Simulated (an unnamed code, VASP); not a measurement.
# InAs in two plane-wave programs

One calculation is typed for both programs; each brings its own data sets. How far apart do they land? The cell is taken from a series of runs on this material, whose earlier steps may have relaxed, scaled, displaced or heated it; both programs get it as it stands.

Program: the unnamed code. Level of theory: plane waves, with VASP 6.6.1 beside it; LDA. Results are calculated unless marked as measured.

## (1) The starting structure

It takes space group Imm2 (No. 44, orthorhombic). The conventional cell has a = 4.260 Å, b = 4.431 Å, c = 5.886 Å, α = 90.00°, β = 90.00°, γ = 90.00°. As has 4 In at 2.61 to 2.64 Å nearest. Nearest to In lie 4 As at 2.61 to 2.64 Å. Farther neighbours are not listed.

As a file:

```xyz
2
Lattice="0.0604 3.0730 2.9430 3.0730 0.0604 2.9430 3.1334 3.1334 0.0000" Properties=species:S:1:pos:R:3 pbc="T T T"
As    4.7001    4.7001    4.4344
In    3.1334    3.1334    5.8660
```

## (2) VASP: zone-centre phonons, LDA

Second derivatives magnify differences that forces hide, and they need a tight electronic threshold.

Lines of VASP's logs that name or quote its potential files are left out.

File INCAR:

```
SYSTEM = InAs
PREC = Accurate
ENCUT = 500
EDIFF = 1E-08
NELM = 120
ISMEAR = 1
SIGMA = 0.2
LREAL = .FALSE.
ALGO = Normal
GGA = PW92
NBANDS = 15
LORBIT = 11
LWAVE = .FALSE.
LCHARG = .FALSE.
ISIF = 2
IBRION = 8
LASPH = .TRUE.
GGA_COMPAT = .FALSE.
KPAR = 2
```

File POSCAR:

```
InAs
1.0
    0.0604446800      3.0729834461      2.9429616123
    3.0729834461      0.0604446800      2.9429616123
    3.1334281261      3.1334281261      0.0000000000
As In
1 1
Direct
    0.7533836598      0.7533836598      0.7466163402
    0.9966163402      0.9966163402      0.0033836598
```

File KPOINTS:

```
Automatic mesh
0
Gamma
12 12 12
0 0 0
```

The projector-augmented-wave data sets are As and In_d (LDA family, release 64).

The run is started by

```bash
> mpirun -np 2 vasp_std
```

Numbers of over 12 decimals in the logs are rounded to 6 here.

The log of the run:

```text
[banner, memory and clock lines left out]
running    2 mpi-ranks, on    1 nodes
 distrk:  each k-point on    1 cores,    2 groups
 distr:  one band on    1 cores,    1 groups

 POSCAR found type information on POSCAR AsIn
 POSCAR found :  2 types and       2 ions
|                                                                             |
|               ----> ADVICE to this user running VASP <----                  |
|                                                                             |
|     You enforced a specific xc type in the INCAR file but a different       |
|     [... a line on the potential file left out ...]
|     I HOPE YOU KNOW WHAT YOU ARE DOING!                                     |
|                                                                             |

 LDA part: xc-table for (Slater(with rela. corr.)+PW92), standard interpolation
 POSCAR, INCAR and KPOINTS ok, starting setup
 FFT: planning ... GRIDC
 FFT: planning ... GRID_SOFT
 FFT: planning ... GRID
 WAVECAR not read
 entering main loop
       N       E                     dE             d eps       ncg     rms          rms(c)
DAV:   1     0.111378804303E+03    0.11138E+03   -0.81872E+03  8443   0.126E+03
DAV:   2    -0.145022151610E+01   -0.11283E+03   -0.10860E+03  9121   0.301E+02
DAV:   3    -0.911268678406E+01   -0.76625E+01   -0.76151E+01 10857   0.793E+01
DAV:   4    -0.930833039140E+01   -0.19564E+00   -0.19558E+00 10154   0.143E+01
DAV:   5    -0.931730895126E+01   -0.89786E-02   -0.89784E-02 12703   0.266E+00    0.461E+00
DAV:   6    -0.904554476461E+01    0.27176E+00   -0.38450E-01 13341   0.109E+01    0.254E+00
DAV:   7    -0.900779459155E+01    0.37750E-01   -0.10988E-01 11711   0.303E+00    0.683E-01
DAV:   8    -0.900442129526E+01    0.33733E-02   -0.11522E-02 11091   0.130E+00    0.211E-01
DAV:   9    -0.900430855545E+01    0.11274E-03   -0.76449E-04 10944   0.258E-01    0.131E-01
DAV:  10    -0.900433060647E+01   -0.22051E-04   -0.10985E-04 13204   0.173E-01    0.680E-02
DAV:  11    -0.900433505074E+01   -0.44443E-05   -0.33757E-05 12986   0.111E-01    0.485E-02
DAV:  12    -0.900433238034E+01    0.26704E-05   -0.53184E-06 12679   0.310E-02    0.634E-03
DAV:  13    -0.900433243120E+01   -0.50868E-07   -0.73308E-07 10577   0.504E-03    0.114E-03
DAV:  14    -0.900433242957E+01    0.16330E-08   -0.29647E-08 10514   0.215E-03
   1 F= -.90043324E+01 E0= -.90044641E+01  d E =0.395104E-03
 Linear response reoptimize wavefunctions to high precision
DAV:   1    -0.900433242970E+01   -0.13074E-09   -0.24379E-09  8649   0.781E-04
DAV:   2    -0.900433242975E+01   -0.48658E-10   -0.59977E-10  5880   0.193E-04
 Linear response DOF=           4
 Linear response progress:
  Degree of freedom:   1/  4
       N       E                     dE             d eps       ncg     rms          rms(c)
RMM:   1    -0.476819502848E-01   -0.47682E-01    0.64507E-02 54796   0.155E+00
RMM:   2    -0.453325874146E-01    0.23494E-02    0.17425E-03 40702   0.576E-01    0.110E-01
RMM:   3    -0.460402244028E-01   -0.70764E-03   -0.19819E-03 48035   0.247E-01    0.466E-02
RMM:   4    -0.462057870774E-01   -0.16556E-03   -0.15938E-04 49010   0.834E-02    0.108E-02
RMM:   5    -0.462342068032E-01   -0.28420E-04   -0.18087E-05 50806   0.312E-02    0.498E-03
RMM:   6    -0.462178240027E-01    0.16383E-04   -0.21390E-06 49272   0.845E-03    0.165E-03
RMM:   7    -0.462162283250E-01    0.15957E-05   -0.17630E-07 53635   0.271E-03    0.113E-03
RMM:   8    -0.462166008555E-01   -0.37253E-06   -0.17827E-08 52502   0.115E-03    0.677E-04
RMM:   9    -0.462172379419E-01   -0.63709E-06    0.56118E-08 50065   0.420E-04    0.754E-05
RMM:  10    -0.462173154664E-01   -0.77525E-07    0.13578E-07 53769   0.171E-04    0.691E-05
RMM:  11    -0.462173120812E-01    0.33853E-08   -0.11909E-07 56316   0.700E-05    0.175E-05
RMM:  12    -0.462173299722E-01   -0.17891E-07    0.35755E-08 52226   0.284E-05    0.911E-06
RMM:  13    -0.462173294629E-01    0.50927E-09   -0.31221E-08 54839   0.143E-05    0.182E-06
 first order change of Fermi-energy   0.99491E-04
 force on displaced ion       1 direction 1 :  -7.395   0.270  -0.001
 Linear response progress:
  Degree of freedom:   2/  4
       N       E                     dE             d eps       ncg     rms          rms(c)
RMM:   1    -0.472671390087E-01   -0.47267E-01    0.64696E-02 17442   0.153E+00
RMM:   2    -0.452961765993E-01    0.19710E-02    0.12817E-03 13300   0.557E-01    0.104E-01
RMM:   3    -0.459203046481E-01   -0.62413E-03   -0.18953E-03 15382   0.235E-01    0.448E-02
RMM:   4    -0.460693256053E-01   -0.14902E-03   -0.14498E-04 15673   0.800E-02    0.107E-02
RMM:   5    -0.460995438332E-01   -0.30218E-04   -0.16894E-05 16188   0.304E-02    0.453E-03
RMM:   6    -0.460858812162E-01    0.13663E-04   -0.17539E-06 15869   0.786E-03    0.163E-03
RMM:   7    -0.460829954027E-01    0.28858E-05   -0.17992E-07 17213   0.260E-03    0.103E-03
RMM:   8    -0.460832740445E-01   -0.27864E-06   -0.62920E-08 16115   0.104E-03    0.662E-04
RMM:   9    -0.460837668019E-01   -0.49276E-06    0.46686E-08 16003   0.346E-04    0.184E-04
RMM:  10    -0.460839928528E-01   -0.22605E-06    0.12882E-07 17493   0.147E-04    0.726E-05
RMM:  11    -0.460839842106E-01    0.86422E-08   -0.88258E-08 17667   0.581E-05    0.132E-05
 first order change of Fermi-energy   0.10088E+01
 force on displaced ion       1 direction 3 :   0.000   0.000  -7.263
 Linear response progress:
  Degree of freedom:   3/  4
       N       E                     dE             d eps       ncg     rms          rms(c)
RMM:   1    -0.235610858993E+00   -0.23561E+00   -0.94373E-02 35181   0.490E+00
RMM:   2    -0.238104570643E+00   -0.24937E-02   -0.13804E-02 44374   0.104E+00    0.794E-02
RMM:   3    -0.238024400936E+00    0.80170E-04   -0.15762E-03 48156   0.323E-01    0.386E-02
RMM:   4    -0.237837169275E+00    0.18723E-03   -0.15319E-04 49367   0.108E-01    0.207E-02
RMM:   5    -0.237793551556E+00    0.43618E-04   -0.23268E-05 51730   0.397E-02    0.808E-03
RMM:   6    -0.237792888675E+00    0.66288E-06   -0.34560E-06 51271   0.134E-02    0.190E-03
RMM:   7    -0.237802452435E+00   -0.95638E-05    0.14521E-07 52774   0.405E-03    0.717E-04
RMM:   8    -0.237802090258E+00    0.36218E-06    0.23851E-07 52127   0.172E-03    0.433E-04
RMM:   9    -0.237801547910E+00    0.54235E-06    0.50658E-08 53052   0.760E-04    0.952E-05
RMM:  10    -0.237801251898E+00    0.29601E-06    0.30189E-07 53371   0.323E-04    0.373E-05
RMM:  11    -0.237801103849E+00    0.14805E-06    0.25146E-07 55559   0.158E-04    0.783E-06
RMM:  12    -0.237801146208E+00   -0.42359E-07    0.13534E-07 54639   0.878E-05    0.676E-06
RMM:  13    -0.237801163197E+00   -0.16989E-07    0.54313E-08 55763   0.538E-05    0.241E-06
RMM:  14    -0.237801171854E+00   -0.86567E-08    0.45971E-08 52182   0.365E-05    0.175E-06
 first order change of Fermi-energy  -0.17175E-04
 force on displaced ion       2 direction 1 :  -7.406   0.264  -0.000
 Linear response progress:
  Degree of freedom:   4/  4
       N       E                     dE             d eps       ncg     rms          rms(c)
RMM:   1    -0.235347843989E+00   -0.23535E+00   -0.88910E-02 11359   0.493E+00
RMM:   2    -0.237870990199E+00   -0.25231E-02   -0.12876E-02 14200   0.103E+00    0.765E-02
RMM:   3    -0.237807469645E+00    0.63521E-04   -0.14940E-03 15510   0.316E-01    0.371E-02
RMM:   4    -0.237605391063E+00    0.20208E-03   -0.12600E-04 15769   0.101E-01    0.194E-02
RMM:   5    -0.237551462724E+00    0.53928E-04   -0.20837E-05 16566   0.381E-02    0.775E-03
RMM:   6    -0.237548038625E+00    0.34241E-05   -0.17495E-06 16389   0.121E-02    0.190E-03
RMM:   7    -0.237557707527E+00   -0.96689E-05    0.17123E-07 16942   0.360E-03    0.739E-04
RMM:   8    -0.237557624957E+00    0.82570E-07    0.57517E-09 16704   0.151E-03    0.430E-04
RMM:   9    -0.237557438174E+00    0.18678E-06   -0.10469E-08 16756   0.640E-04    0.119E-04
RMM:  10    -0.237557116445E+00    0.32173E-06    0.19655E-08 16867   0.275E-04    0.456E-05
RMM:  11    -0.237556940548E+00    0.17590E-06    0.90556E-08 17209   0.136E-04    0.622E-06
RMM:  12    -0.237556990767E+00   -0.50219E-07    0.39174E-08 16941   0.754E-05    0.766E-06
RMM:  13    -0.237556995731E+00   -0.49645E-08    0.13527E-08 18074   0.450E-05    0.402E-06
 first order change of Fermi-energy  -0.10080E+01
 force on displaced ion       2 direction 3 :   0.000   0.000  -7.254
 Linear response finished
```

OUTCAR, selected parts (step 2):

```text
ion  position               nearest neighbor table
   1  0.753  0.753  0.747-   2 2.61   2 2.61   2 2.64   2 2.64
   2  0.997  0.997  0.003-   1 2.61   1 2.61   1 2.64   1 2.64

  LATTYP: Found a body centered orthorhombic cell.
 ALAT       =     4.2603731802
 B/A-ratio  =     1.0401287317
 C/A-ratio  =     1.3815510932

 Subroutine GETGRP returns: Found  4 space group operations
 (whereof  4 operations were pure point group operations)

The static configuration has the point symmetry C_2v.

 Found    280 irreducible k-points:

   k-points           NKPTS =    280   k-points in BZ     NKDIM =    280   number of bands    NBANDS=     15

   dimension x,y,z NGX =    32 NGY =   32 NGZ =   32
   dimension x,y,z NGXF=    64 NGYF=   64 NGZF=   64

   ENCUT  =  500.0 eV  36.75 Ry    6.06 a.u.   7.76  7.76  8.08*2*pi/ulx,y,z

   NELECT =      18.0000    total number of electrons

 k-points in reciprocal lattice and weights: Automatic mesh
   0.00000000  0.00000000  0.00000000       0.001
   0.08333333 -0.00000000  0.00000000       0.002
   0.16666667  0.00000000  0.00000000       0.002
   0.25000000  0.00000000  0.00000000       0.002
   0.33333333 -0.00000000  0.00000000       0.002
   0.41666667 -0.00000000  0.00000000       0.002
   0.50000000  0.00000000  0.00000000       0.001
   0.08333333  0.08333333  0.00000000       0.001
   0.16666667  0.08333333  0.00000000       0.002
[...]
0.25000000  0.25000000  0.50000000       0.001
  -0.25000000  0.25000000  0.50000000       0.001

 average (electrostatic) potential at core
       1 -53.1688       2 -96.1676

  Total       -0.4483890     -0.4483890      0.0407107     -0.4965692      0.0000000      0.0000000
  in kB      -12.9300007    -12.9300007      1.1739556    -14.3193524      0.0000000      0.0000000
  external PRESSURE =      -8.2286819 kB  Pullay stress =       0.0000000 kB

  energy-cutoff  :      500.00
  volume of cell :       55.56
      direct lattice vectors                 reciprocal lattice vectors
     0.060444680  3.072983446  2.942961612    -0.165972968  0.165972968  0.169896881
     3.072983446  0.060444680  2.942961612     0.165972968 -0.165972968  0.169896881
     3.133428126  3.133428126  0.000000000     0.159569641  0.159569641 -0.169896881

 POSITION                                       TOTAL-FORCE (eV/Angst)
 -----------------------------------------------------------------------------------
      4.70014      4.70014      4.43436        -0.000000     -0.000000      0.001633
      3.13343      3.13343      5.86601         0.000000      0.000000     -0.001633
 -----------------------------------------------------------------------------------
    total drift:                                0.000000      0.000000     -0.000418

 Eigenvectors and eigenvalues of the dynamical matrix
 ----------------------------------------------------

   1 f  =    6.428875 THz    40.393816 2PiTHz  214.444202 cm-1    26.587681 meV
             X         Y         Z           dx          dy          dz
      4.700142  4.700142  4.434358    -0.549995    0.549995    0.000000
      3.133428  3.133428  5.866007     0.444416   -0.444416   -0.000000

   2 f  =    6.255638 THz    39.305331 2PiTHz  208.665614 cm-1    25.871227 meV
             X         Y         Z           dx          dy          dz
      4.700142  4.700142  4.434358    -0.000000   -0.000000    0.778111
      3.133428  3.133428  5.866007     0.000000    0.000000   -0.628127

   3 f  =    6.200422 THz    38.958398 2PiTHz  206.823803 cm-1    25.642872 meV
             X         Y         Z           dx          dy          dz
      4.700142  4.700142  4.434358    -0.549826   -0.549826   -0.000000
      3.133428  3.133428  5.866007     0.444625    0.444625    0.000000

   4 f/i=    0.000977 THz     0.006139 2PiTHz    0.032593 cm-1     0.004041 meV
             X         Y         Z           dx          dy          dz
      4.700142  4.700142  4.434358    -0.444416    0.444416   -0.000000
      3.133428  3.133428  5.866007    -0.549995    0.549995   -0.000000

   5 f/i=    0.002044 THz     0.012842 2PiTHz    0.068178 cm-1     0.008453 meV
             X         Y         Z           dx          dy          dz
      4.700142  4.700142  4.434358    -0.000000    0.000000    0.628127
      3.133428  3.133428  5.866007    -0.000000    0.000000    0.778111

   6 f/i=    0.003301 THz     0.020739 2PiTHz    0.110098 cm-1     0.013650 meV
             X         Y         Z           dx          dy          dz
      4.700142  4.700142  4.434358    -0.444625   -0.444625   -0.000000
      3.133428  3.133428  5.866007    -0.549826   -0.549826   -0.000000

 ELASTIC MODULI CONTR FROM IONIC RELAXATION (kBar)
 Direction    XX          YY          ZZ          XY          YZ          ZX
 --------------------------------------------------------------------------------
 XX          -2.0178     -2.0178     -3.0309     20.1784     -0.0000      0.0000
 YY          -2.0178     -2.0178     -3.0309     20.1784      0.0000     -0.0000
 ZZ          -3.0309     -3.0309     -4.5527     30.3101      0.0000      0.0000
 XY          20.1784     20.1784     30.3101   -201.7902      0.0000      0.0000
 YZ          -0.0000      0.0000      0.0000      0.0000   -205.2207     35.8920
 ZX           0.0000     -0.0000      0.0000      0.0000     35.8920   -190.8876
 --------------------------------------------------------------------------------
```

The gap is under twice the smearing width, so the edge states are partly filled and the run can't tell a small gap from a semimetal. Methfessel-Paxton smearing is not meant for a cell with a gap.

(Continued in part 2 of 2.)

[Lines on the potential files, build, host, timing and source positions are cut from VASP's logs without a mark.]

[Logs are printed without paths, hosts, clocks, repeated set-up lines and the standing remarks that a program may print on its own settings, such as how far it seeks lower states.]

[Hosts, paths, dates, database ids (printed as entryN), source tags and the programs' standing remarks are cut or masked in the printed files.]

[VASP runs that did not converge can be left out without a line of their own.]
